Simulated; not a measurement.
# CH₂F₂ on several surfaces: where does it stick?

Plane-wave DFT, PBE+D3(BJ), scalar-relativistic PAW potentials, cutoff 420 eV, no spin-orbit coupling; no spin polarisation. One CH₂F₂ on the relaxed slab of each surface, relaxed from 2 to 3 starts; the lowest end is kept. E_ads counts from the clean slab and the free molecule, negative is bound, no zero-point or thermal terms.

| surface | area per molecule (Å²) | slab thickness (Å) |
| --- | --- | --- |
| SnO₂ (P4_2/mnm)(110), top plane O | 44 | 6.0 |
| GaAs (F-43m)(110), top plane GaAs | 46 | 6.0 |
| TaC (Fm-3m)(111), top plane Ta | 34 | 6.4 |

Question: Order the surfaces by binding, and say what becomes of the molecule.

Answer:
| surface | E_ads (eV) | ends as | lowest atom over the slab (Å) |
| --- | --- | --- | --- |
| SnO₂ (P4_2/mnm)(110), top plane O | -0.64 | one piece | 1.10 |
| TaC (Fm-3m)(111), top plane Ta | -0.42 | one piece | 2.41 |
| GaAs (F-43m)(110), top plane GaAs | -0.29 | one piece | 1.60 |

Question: What does that mean for selective growth or etching at 500 K?

Answer: Where it stays in one piece the residence time is τ = 10⁻¹³ s × exp(−E_ads/k_BT): SnO₂ (P4_2/mnm)(110), top plane O 10^-7 s, TaC (Fm-3m)(111), top plane Ta 10^-9 s, GaAs (F-43m)(110), top plane GaAs 10^-10 s. The spread of 0.35 eV between the strongest and the weakest surface is 8 k_BT, which favours SnO₂ (P4_2/mnm)(110), top plane O. Selectivity in a process also hangs on barriers, coverage, defects and the groups that really cover the surface; few starts were tried, so lower ends can exist.

Spin-orbit coupling, left out, matters for the members with heavy elements. Slabs are thin, meshes coarse (errors of a tenth or two of an eV), and their faces ideal or simply closed, not reconstructed as in a reactor.

Cost: about 230 core-minutes for the runs cited, on Intel Xeon 6975P-C (Granite Rapids), Intel Xeon Platinum 8375C (Ice Lake), AMD EPYC 9R45 (Zen 5) (shared hosts).